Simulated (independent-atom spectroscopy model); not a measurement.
# SrYGa₃O₇: electron backscattering and penetration

Material: SrYGa₃O₇, density 4.854 g/cm³ (from a DFT-relaxed cell). Simulated by single-scattering Monte Carlo in a thick homogeneous target (6000 tracks per energy, so values carry statistical noise): Dirac partial-wave elastic cross sections of free atoms and continuous slowing down by the Joy-Luo formula, without straggling or secondary electrons. Tracks are followed down to 3 % of the beam energy or 100 eV, whichever is larger.

Beam tilt 30° from the normal.

| beam (keV) | backscatter coefficient | mean exit energy / beam energy | depth holding 99 % of tracks (nm) | median deposition depth (nm) | radius holding 90 % of exits (nm) |
| --- | --- | --- | --- | --- | --- |
| 3 | 0.32 | 0.69 | 87 | 26 | 48 |
| 7 | 0.32 | 0.70 | 320 | 98 | 190 |
| 15 | 0.32 | 0.69 | 1100 | 340 | 690 |

Run: 0.72 s of CPU time on 1 thread of Intel(R) Xeon(R) Processor @ 2.60GHz (shared host), peak memory 0.87 GiB.
